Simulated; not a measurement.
# CaCd (Pm-3m): relaxation of cell and atoms with RPBE+D4

Aim: the relaxation of cell and atoms of CaCd with RPBE+D4.

All numbers are computed with an electronic-structure code; they aren't measurements. Logs are shortened: lines on timing, memory, paths and dates and some standing lists are left out, and cuts for length are marked.

## Step 1: Starting point

Symmetry: Pm-3m, No. 221, cubic system. The conventional cell has a = 3.809 Å, b = 3.809 Å, c = 3.809 Å, α = 90.00°, β = 90.00°, γ = 90.00°. Cd (site symmetry m-3m) has 8 Ca at 3.30 Å as nearest neighbours. Ca (site symmetry m-3m) has 8 Cd at 3.30 Å as nearest neighbours.

The cell comes from a database or a generator and needn't be the stable form of this composition.

## Step 2: Relaxation of cell and atoms, RPBE+D4, collinear spin, ferromagnetic start

Input file input.yaml:

```yaml
crystal:
  lattice:
    - [3.80926031, 0.0, 0.0]
    - [0.0, 3.80926031, 0.0]
    - [0.0, 0.0, 3.80926031]
  atoms:
    - { symbol: Cd, position: [0.5, 0.5, 0.5], spin: 0.5 }
    - { symbol: Ca, position: [0.0, 0.0, 0.0] }
hamiltonian:
  xc: rpbe
  pseudopotentials: { kind: paw }
  dispersion: d4
magnetization:
  spin_polarized: true
kpoints:
  mp_grid: { grid: [7, 7, 7] }
scf:
  occupations: { method: methfessel_paxton, width: 0.1 }
output:
  forces: true
  stress: true
  eigenvalues: true
relax:
  f_tol: 0.01
  max_steps: 40
  cell: { stress_tol: 0.05 }
```

Potentials or basis: built-in PAW.

Launch:

```bash
> dft run input.yaml --threads 2 --pin off --max-ram 5632MiB --backend cpu --events-out ev --progress --plain --runs-dir out
```

Log:

```text
Warning: RAYON_NUM_THREADS=2 ignored (pool sized by the plan → 2); use --threads N
Engine: dft, aarch64-unknown-linux-gnu
Pseudopotentials: kind: paw
Pseudopotential: Cd, paw, valence charge 20, recommended cutoff 420 eV (normal), Cd.paw
Pseudopotential: Ca, paw, valence charge 10, recommended cutoff 420 eV (normal), Ca.paw
Functional definition: RPBE
  parameter kappa = 0.804
  parameter beta = 0.06672455060314922
  exchange = rpbe_x(kappa = kappa, mu = beta*pi^2/3)
  correlation = pbe_c(beta = beta)
Crystal: 2 atoms, lattice volume = 55.274 Å³
Basis set: ecut = 420 eV, 1045 PW (Γ), exchange–correlation on 54×54×54 points (8 copies of the dense FFT grid, shifted against one another)
Bands: 20, of which v1, the nominal top of the filled ones, is band 15 counted from 1 (14 counted from 0)
Symmetry: 48 space group operations
Space group: Pm-3m (ITA 221), of the structure as read, at distance tolerance 3.8e-5 Å
Magnetic group: BNS 221.92 (UNI 1594), of the structure as read, at distance tolerance 3.8e-5 Å
k-points: 20 of 343
Non-local potential: Cd, projectors of the file, l = 0: 3, l = 1: 2, l = 2: 2, l = 3: 1
Non-local potential: Ca, projectors of the file, l = 0: 3, l = 1: 2, l = 2: 2
PAW form: soft (Blöchl's): semilocal exchange-correlation on the pseudo side does not see the compensation charge
PAW frozen core: Cd, regenerated for the run's functional, and the local potential with it (the file was generated under x = pbe(κ = 0.804, μ = 0.2195149727645171), c = pbe(β = 0.06672455060314922))
PAW frozen core: Ca, regenerated for the run's functional, and the local potential with it (the file was generated under x = pbe(κ = 0.804, μ = 0.2195149727645171), c = pbe(β = 0.06672455060314922))
PAW one-centre angular grid: Cd, 590 points (default); XC on 64 Gauss nodes
PAW one-centre angular grid: Ca, 110 points (default); XC on 64 Gauss nodes
Initial density: superposition of atomic densities (chi_scale 0.1, normalization cell)
Starting moments: Σ|m| = 0.5 μB on 1 of 2 sites
Initial wavefunctions: pseudopotential atomic-orbital guess
Functional: x = rpbe, c = pbe(β = 0.06672455060314922)
iter 1 solved again at ethr=2.06e-3 eV; its pass at ethr=3.10e-3 eV (dr2=6.18e-1 eV) is discarded
SCF iter   1: F=—  HF=-10085.456716 eV  |F-HF|=—  |Δ(HF+E_count)|=         —  Δρ=3.29e-2 (↑3.29e-2 ↓1.05e-2)  dr2=6.29e-1  dr2_m=2.05e-1  M=0.013 μB ∫|m|=0.029 μB  β_m=0.30  ethr=2.06e-3  ⟨swp⟩=1.0  Hψ=5153  notcnv=0
preconditioner: auto → Resta (q_TF=auto, 2.464 Å⁻¹)  ε∞=5.7  [insulator: Δε(μ)=0.098 eV  Ē_g=8.584 eV  σ=0.100 eV  W_gap=0.63  n_scr=18 (ndim 8)  ℏωp=18.7 eV  f_vac=0.000  D(μ)=0.50/eV (n_scr^D=0)  ε∞_Penn≈5.7]
spin=Collinear: Resta preconditioning applied to the charge; magnetization (m = ρ↑ − ρ↓) channel mixes plain (no charge-response kernel on spin).
SCF iter   2: F=—  HF=-10085.355187 eV  |F-HF|=—  |Δ(HF+E_count)|=   1.02e-1  S|Δr|=    0.00e0  Δρ=2.07e-2 (↑2.07e-2 ↓1.06e-2)  dr2=2.16e-1  dr2_m=1.07e-1  M=0.008 μB ∫|m|=0.019 μB  β_m=0.30  ethr=2.06e-3  ⟨swp⟩=2.5  Hψ=1138  notcnv=0
SCF iter   3: F=—  HF=-10085.312357 eV  |F-HF|=—  |Δ(HF+E_count)|=   4.28e-2  S|Δr|=    0.00e0  Δρ=1.22e-2 (↑9.83e-3 ↓1.22e-2)  dr2=2.01e-2  dr2_m=5.48e-2  M=0.005 μB ∫|m|=0.014 μB  β_m=0.30  ethr=7.19e-4  ⟨swp⟩=2.0  Hψ=1537  notcnv=0  defer=28
SCF iter   4: F=—  HF=-10085.317737 eV  |F-HF|=—  |Δ(HF+E_count)|=   5.38e-3  S|Δr|=    0.00e0  Δρ=7.69e-3 (↑7.26e-3 ↓7.69e-3)  dr2=1.18e-3  dr2_m=2.81e-2  M=0.003 μB ∫|m|=0.011 μB  β_m=0.30  ethr=6.69e-5  ⟨swp⟩=2.0  Hψ=1482  notcnv=0  defer=28
SCF iter   5: F=—  HF=-10085.320210 eV  |F-HF|=—  |Δ(HF+E_count)|=   2.47e-3  S|Δr|=    0.00e0  Δρ=5.35e-3 (↑5.35e-3 ↓5.35e-3)  dr2=4.66e-4  dr2_m=1.44e-2  M=0.002 μB ∫|m|=0.008 μB  β_m=0.30  ethr=3.94e-6  ⟨swp⟩=1.8  Hψ=967  notcnv=0  defer=28
SCF iter   6: F=—  HF=-10085.321683 eV  |F-HF|=—  |Δ(HF+E_count)|=   1.47e-3  S|Δr|=    0.00e0  Δρ=3.86e-3 (↑3.86e-3 ↓3.80e-3)  dr2=3.99e-5  dr2_m=7.41e-3  M=0.002 μB ∫|m|=0.006 μB  β_m=0.30  ethr=1.55e-6  ⟨swp⟩=2.2  Hψ=1198  notcnv=0  defer=28
SCF iter   7: F=—  HF=-10085.322377 eV  |F-HF|=—  |Δ(HF+E_count)|=   6.94e-4  S|Δr|=    0.00e0  Δρ=2.76e-3 (↑2.73e-3 ↓2.76e-3)  dr2=9.44e-6  dr2_m=3.81e-3  M=0.001 μB ∫|m|=0.004 μB  β_m=0.30  ethr=1.33e-7  ⟨swp⟩=2.0  Hψ=1189  notcnv=0  defer=28
Mixer restart at iter 7: flushing history
spin-set hold released at iteration 7 (site moments contracting): the magnetisation degrees of freedom join the quasi-Newton model from the next iteration; the mixer history was flushed
SCF iter   8: F=—  HF=-10085.322722 eV  |F-HF|=—  |Δ(HF+E_count)|=   3.45e-4  S|Δr|=    0.00e0  Δρ=1.97e-3 (↑1.96e-3 ↓1.97e-3)  dr2=5.08e-6  dr2_m=1.96e-3  M=0.001 μB ∫|m|=0.003 μB  β_m=0.65  ethr=3.15e-8  ⟨swp⟩=2.0  Hψ=1144  notcnv=0  defer=28
SCF iter   9: F=—  HF=-10085.323083 eV  |F-HF|=—  |Δ(HF+E_count)|=   3.61e-4  S|Δr|=    0.00e0  Δρ=2.15e-5 (↑1.62e-5 ↓2.15e-5)  dr2=2.70e-7  dr2_m=1.40e-7  M=-0.000 μB ∫|m|=0.000 μB  β_m=0.73  ethr=1.69e-8  ⟨swp⟩=2.1  Hψ=1378  notcnv=0  defer=28
SCF iter  10: F=—  HF=-10085.323083 eV  |F-HF|=—  |Δ(HF+E_count)|=   8.92e-7  S|Δr|=    0.00e0  Δρ=8.68e-6 (↑8.68e-6 ↓6.36e-6)  dr2=6.37e-8  dr2_m=1.85e-8  M=-0.000 μB ∫|m|=0.000 μB  β_m=0.86  ethr=3.33e-10  ⟨swp⟩=6.9  Hψ=3303  notcnv=0
SCF iter  11: F=—  HF=-10085.323083 eV  |F-HF|=—  |Δ(HF+E_count)|=   4.08e-8  S|Δr|=    0.00e0  Δρ=3.47e-6 (↑2.74e-6 ↓3.47e-6)  dr2=1.85e-8  dr2_m=1.49e-10  M=-0.000 μB ∫|m|=0.000 μB  β_m=0.79  ethr=2.12e-10  ⟨swp⟩=3.0  Hψ=2017  notcnv=0
SCF iter  12: F=—  HF=-10085.323083 eV  |F-HF|=—  |Δ(HF+E_count)|=   2.88e-9  S|Δr|=    0.00e0  Δρ=7.18e-7 (↑5.82e-7 ↓7.18e-7)  dr2=1.03e-9  dr2_m=5.13e-11  M=0.000 μB ∫|m|=0.000 μB  β_m=0.90  ethr=6.16e-11  ⟨swp⟩=3.0  Hψ=2005  notcnv=0
SCF iter  13: F=-10085.323083 eV  HF=-10085.323083 eV  |F-HF|=3.64e-12  |Δ(HF+E_count)|=  3.06e-10  S|Δr|=    0.00e0  Δρ=8.28e-8 (↑8.28e-8 ↓7.21e-8)  dr2=3.88e-12  dr2_m=2.11e-12  M=0.000 μB ∫|m|=0.000 μB  ethr=3.43e-12  ⟨swp⟩=2.3  Hψ=1538  notcnv=0
[... 41 lines left out ...]
SCF iter   3: F=—  HF=-10085.325475 eV  |F-HF|=—  |Δ(HF+E_count)|=   1.81e-7  S|Δr|=    0.00e0  Δρ=3.26e-6 (↑3.24e-6 ↓3.26e-6)  dr2=4.08e-9  dr2_m=2.77e-13  M=0.000 μB ∫|m|=0.000 μB  β_m=0.62  ethr=2.43e-10  ⟨swp⟩=2.3  Hψ=1197  notcnv=0
SCF iter   4: F=—  HF=-10085.325475 eV  |F-HF|=—  |Δ(HF+E_count)|=   1.00e-8  S|Δr|=    0.00e0  Δρ=2.80e-7 (↑2.73e-7 ↓2.80e-7)  dr2=4.16e-11  dr2_m=6.86e-14  M=0.000 μB ∫|m|=0.000 μB  β_m=0.73  ethr=1.36e-11  ⟨swp⟩=2.0  Hψ=1074  notcnv=0
SCF iter   5: F=-10085.325475 eV  HF=-10085.325475 eV  |F-HF|=7.28e-12  |Δ(HF+E_count)|=  5.28e-10  S|Δr|=    0.00e0  Δρ=7.54e-8 (↑7.45e-8 ↓7.54e-8)  dr2=5.35e-12  dr2_m=1.62e-15  M=0.000 μB ∫|m|=0.000 μB  ethr=1.00e-12  ⟨swp⟩=5.2  Hψ=2957  notcnv=0
the starting moments were not kept: the SCF closed with an absolute magnetisation of 2.4e-8 μB, where they sum to 0.5 μB in size (1 site). That is at most 0.1 of that sum. Measured as dr2_m measures the in/out step, that magnetisation stands 3.8e-17 eV from none, at or under the dr2_threshold of 2.0e-11 eV: it is no larger than a step whose dr2_m would equal this threshold.
SCF 4 converged in 5 iterations: F = -10085.325475 eV  dr2 = 5.35e-12
relax step   4: F+E_penalty+E_count = -10085.32547463 eV  Δ(F+E_penalty+E_count) = -2.330e-4 eV  max|allowed force component| = 3.366e-29 eV/Å  Δτ_max = 0.0000 Å  P = +0.003 GPa  Ω = 56.393 Å³  stress off target by 2.96e-3 GPa  SCF on the basis re-selected at this cell (its energy is not comparable with the rows above)  (5 SCF iters)
basis re-selected at this cell: Δ(F+E_penalty+E_count) = -2.330e-4 eV, ΔP = -0.001 GPa vs the last step (what re-selecting the basis moved, of the pressure what is left beyond the Pulay correction that the steps carried, after the strain that the cell walked since its last selection, with what the two solves' SCF thresholds leave and, on support functions, any second-order correction that the steps lacked; it is no measure of the basis error at this ecutwfc). This SCF's stress stands 2.96e-3 GPa from its target on what of the cell is left free (relax.cell.stress_tol is 5.00e-2 GPa) and its largest allowed force component is 3.37e-29 eV/Å (relax.f_tol is 1.00e-2 eV/Å): within both
SCF converged after 5 iterations
Stability not checked: this state was not tested for a lower state beside it, because cold or Methfessel-Paxton smearing, or corrected tetrahedra, fill the levels in a way that the test cannot read (fill_not_monotonic; see scf.lower_state_search)
Magnetization: 0.0000 μB (15.0000 up, 15.0000 down)
Absolute magnetization: 0.0000 μB (∫|ρ↑−ρ↓|, with the PAW one-centre terms)
Spin contamination: 0.0000 ħ² per cell (⟨S²⟩ above its minimum at these occupations)
Per-site moments (μB) at R_I (Å): [(-5.867329190577236e-9, 1.3699223068704245), (5.8028536203645965e-9, 1.3699223068704245)]
Free energy (F): -10085.325475 eV
Harris-Foulkes:  -10085.325475 eV  (|F-HF|=7.28e-12)
Internal energy: -10085.325889 eV  (E = F + TS)
E sigma→0 (E₀):  -10085.325578 eV
Entropy (-TS):   0.000414 eV (0.207 meV/atom)
Fermi energy:    9.320950 eV
--- Per-component energies (eV) ---
  E_band       = -619.052838
  E_kinetic    = 782.421338
  E_local      = -4353.977070  (includes V_loc(G=0)·N_el)
  E_nonlocal   = 92.444737
  E_hartree    = 1926.994718
  E_xc         = -315.189381
  E_vxc        = -393.342258  (∫ρ·V_xc dr)
  E_paw        = -4951.338362  (= ΣΔE_a)
  E_vpaw       = -600.589119  (= ΣTr[D̂ρ^β])
  E_aug_tail   = 0.000008  (compensation charges beyond the density's cutoff)
  E_ewald      = -3265.770724
  E_disp       = -0.747731  (pairwise vdW)
  E_core_change = -0.163421  (= ΣΔE_core)
  E_smearing   = 0.000414  (= −TS)
  E_closure    = 0.000000  (closes the sum)
  Σ components = -10085.325475   (vs F -10085.325475, Δ=0.00e0)
--- Forces (eV/Å), atoms counted from 1 ---
  atom   1  Cd     0.00000000     0.00000000    -0.00000000
  atom   2  Ca     0.00000000    -0.00000000     0.00000000
  max |Σ_I F_I| component: 6.73e-29 eV/Å
--- Stress (GPa, compression-positive) ---
        0.002961      -0.000000       0.000000
       -0.000000       0.002961       0.000000
        0.000000       0.000000       0.002961
  P = ⅓ Tr σ = 0.0030 GPa (0.030 kbar)
--- Band table (eV; the first three rows and the last of 40) ---
  k-point 0 ↑: bands = ["-93.3080", "-54.3474", "-54.3474", "-54.3474", "-32.1706", "-13.0827", "-13.0827", "-13.0827", "0.6911", "0.6911", "0.9070", "0.9070", "0.9070", "3.2241", "10.9096", "10.9096", "13.6088", "13.6088", "13.6088", "13.6525"]
  k-point 1 ↑: bands = ["-93.3080", "-54.3476", "-54.3474", "-54.3474", "-32.1694", "-13.1017", "-13.0813", "-13.0813", "0.6977", "0.7308", "0.8949", "0.8949", "0.9098", "3.4582", "10.4169", "10.9552", "12.7336", "12.7336", "13.1968", "13.6062"]
  k-point 2 ↑: bands = ["-93.3080", "-54.3480", "-54.3474", "-54.3474", "-32.1667", "-13.1439", "-13.0781", "-13.0781", "0.7127", "0.8180", "0.8679", "0.8679", "0.9161", "4.1476", "8.8641", "11.0653", "12.0924", "12.0924", "13.4303", "13.6003"]
  k-point 19 ↓: bands = ["-93.3080", "-54.3481", "-54.3481", "-54.3481", "-32.1533", "-13.1541", "-13.1539", "-13.1539", "0.7459", "0.7551", "0.7551", "1.0469", "1.0469", "7.8571", "8.9735", "8.9735", "10.5026", "12.9666", "13.1098", "13.1098"]
--- Relaxed structure (3 steps of the walk, 3 accepted, 1 SCFs on fresh bases) ---
  F+E_penalty+E_count = -10085.32547463 eV   max|allowed force component| = 3.366e-29 eV/Å   (the final SCF, on the basis selected at the relaxed cell)
  cell:  # Å, volume = 56.3929 Å³
    - [3.8347879400752136, 2.3733074210521874e-33, 1.6049416203226967e-33]
    - [2.3733074210521874e-33, 3.8347879400752136, 3.209883240645393e-35]
    - [1.6049416203226967e-33, 3.209883240645393e-35, 3.8347879400752136]
  atoms:
    - { symbol: Cd, position: [0.49999999999999994, 0.49999999999999994, 0.49999999999999994] }
    - { symbol: Ca, position: [1.2639789537915425e-35, 6.31989476835993e-36, 6.319894768543862e-36] }
```

It took 5.4 s on 2 threads of Arm Neoverse V2, shared host; peak memory 0.32 GiB.

Results:

```yaml
Free_energy: -10085.3255 eV
Relaxed_volume: 28.20 Å³/atom
Relaxed_cell: a = 3.835 Å, b = 3.835 Å, c = 3.835 Å, α = 90.00°, β = 90.00°, γ = 90.00°
Space_group_after_relaxing_to_0.05_Å: Pm-3m (No. 221)
Energy_gained_by_relaxing: 1.2 meV/atom
Ionic_steps: 4
Pressure_after_relaxing: 0.0 GPa
Band_gap_on_the_k_mesh: none (metal or under the smearing width)
Net_moment: 0.00 μB per cell
Absolute_moment: 0.00 μB per cell
```

Step by step:
| step | energy change (eV) | largest force (eV/Å) | volume (Å³) |
| --- | --- | --- | --- |
| 1 | 0.0000 | 0.0000 | 55.27 |
| 2 | -0.0021 | 0.0000 | 56.18 |
| 3 | -0.0022 | 0.0000 | 56.39 |
| 4 | -0.0024 | 0.0000 | 56.39 |

Final structure:
```xyz
2
Lattice="3.8348 0.0000 0.0000 0.0000 3.8348 0.0000 0.0000 0.0000 3.8348" Properties=species:S:1:pos:R:3 pbc="T T T"
Cd    1.9174    1.9174    1.9174
Ca    0.0000    0.0000    0.0000
```

Caveat: the plane-wave basis is chosen anew once the cell has moved, so the energies of steps on either side of that aren't comparable; pairwise dispersion overbinds metals, which lowers pressure and volume; the PAW data sets come from PBE, with cores solved anew for the run's functional, which leaves a small shift of forces and pressure; the starting moments weren't kept.
